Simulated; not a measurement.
**Ni₃Sn: a faulty run and its cure**

Someone meant to compute Ni₃Sn with PBE, plane waves and PAW and wrote this input.

```yaml
crystal:
  lattice:
    - [4.22470335, 0.0, 0.0]
    - [0.0, 5.27822197, 0.0]
    - [0.0, 0.0, 4.4973683]
  atoms:
    - { symbol: Ni, position: [0.5, 0.74814595, 0.83104506] }
    - { symbol: Ni, position: [0.5, 0.25185405, 0.83104506], spin: 2.0 }
    - { symbol: Ni, position: [0.0, 0.75185405, 0.16895494] }
    - { symbol: Ni, position: [0.0, 0.24814595, 0.16895494] }
    - { symbol: Ni, position: [0.0, 0.5, 0.69570259] }
    - { symbol: Ni, position: [0.5, 0.0, 0.30429741] }
    - { symbol: Sn, position: [0.5, 0.5, 0.32969023] }
    - { symbol: Sn, position: [0.0, 0.0, 0.67030977] }
basis:
  ecutwfc: 420
kpoints:
  mp_grid: { grid: [8, 8, 8] }
hamiltonian:
  xc: pbe
scf:
  occupations: { method: gaussian, width: 0.1 }
output:
  forces: true
  stress: true
  eigenvalues: true
  populations: true
magnetization:
  spin_polarized: false
```

Command:

```bash
dft run input.yaml --threads 2 --pin off --max-ram 5120MiB --backend cpu --events-out ev --progress --plain --runs-dir out
```

Output, shortened:

```text
Error: inconsistent input (magnetization.spin_polarized): false but per-atom `spin:`, `per_species`, `initial_magnetization`, `magnetic_field`, or `spin_locking` is set
```

Task: Why did this happen?

Result: The fault is starting moments without spin polarisation. Moments need two spin channels. The cure is the moments removed, as this run is meant to be without spin (a magnetic crystal would need spin polarisation switched on instead).

The change to the input:

```diff
 crystal:
   atoms:
-    - { symbol: Ni, position: [0.5, 0.25185405, 0.83104506], spin: 2.0 }
+    - { symbol: Ni, position: [0.5, 0.25185405, 0.83104506] }
-magnetization:
-  spin_polarized: false
```

Result of the mended run: a pressure of 6.73 GPa, a largest force of 0.035 eV/Å, no gap.

The mended run took 43 s on 2 threads of Intel(R) Xeon(R) Processor @ 2.70GHz, with other jobs on the host, peak memory 0.95 GiB.